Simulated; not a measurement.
## MgSe: the effect of functional

The system is MgSe.

```
CELL_PARAMETERS angstrom
0.00000 2.77895 2.77895
2.77895 0.00000 2.77895
2.77895 2.77895 0.00000
ATOMIC_POSITIONS crystal
Se 0.50000 0.50000 0.50000
Mg 0.00000 0.00000 0.00000
```

The cell isn't the ideal one: volume scaled by 1.06.

Alike in all runs:

* Program: an electronic-structure code
* Task: single point
* Potentials or basis: all-electron LAPW, scalar-relativistic
* Basis error allowed: 0.001 eV/atom
* k mesh: 8 × 8 × 8
* Occupations: fermi-dirac, width 0.05 eV
* Spin: no spin polarisation

```csv
functional,cutoff,gap on the mesh (eV),pressure (GPa)
LDA,182 eV (chosen from the basis error),1.57,-5.2
PBEsol,182 eV (chosen from the basis error),?,?
r2SCAN,181 eV (chosen from the basis error),2.40,-2.8
```

Problem. What does the run with functional PBEsol give?

Solution. gap on the mesh 1.68 eV; pressure -3.4 GPa.

A k mesh can miss the band edges.

Runs at the PBE level aren't shown here.

Wall time of the runs with 2 atoms in the input: LDA single point, 1.4 s; PBEsol single point, 1.4 s; r2SCAN single point, 2 s. They ran on one thread of AMD EPYC 9R45 (Zen 5). This isn't a like-for-like benchmark. The hosts were shared, and the program was a development build.
